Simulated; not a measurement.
BaAs2Rh2:

```
Ba Rh As
1.0
    -2.03061    2.03061    6.53015
     2.03061   -2.03061    6.53015
     2.03061    2.03061   -6.53015
Ba Rh As
1 2 2
Direct
  0.00000 0.00000 0.00000
  0.25000 0.75000 0.50000
  0.75000 0.25000 0.50000
  0.64524 0.64524 0.00000
  0.35476 0.35476 0.00000
```

The cell is a database's computed one.

Base run:

* Program: an electronic-structure code
* Functional: r2SCAN
* Potentials or basis: built-in PAW
* Cutoff: 500 eV
* Density cutoff: 2000 eV
* k mesh: 9 × 9 × 9
* Occupations: fermi-dirac, width 0.05 eV
* Spin: no spin polarisation

Its results: band gap on the k mesh none (metal or under the smearing width); pressure -0.6 GPa; largest force 0.012 eV/Å.

Task: The run is repeated on the same cell with these changes: functional from r2SCAN to BLYP; cutoff from 500 eV to 420 eV; density cutoff from 2000 eV to 1680 eV. What comes out?

Result: Band gap on the k mesh none (metal or under the smearing width); pressure 7.5 GPa; largest force 0.767 eV/Å.

Caveats: the PAW data sets come from PBE, with cores solved anew for the run's functional, which leaves a small shift of forces and pressure; the potentials were made for another functional, which shifts forces and pressure (some runs).

Not every run made on this cell is shown here.

Wall time of the runs with 5 atoms in the input: BLYP band structure, 8 s; r2SCAN band structure, 17 s. They ran on 2 threads of AMD EPYC 9R45 (Zen 5). Launch command: `dft run input.yaml --threads 2 --pin off --max-ram 5632MiB --backend cpu --events-out ev --progress --plain --runs-dir out`. Each time covers all that its run computed. The hosts were shared, so the times are rough. The program was a development build.
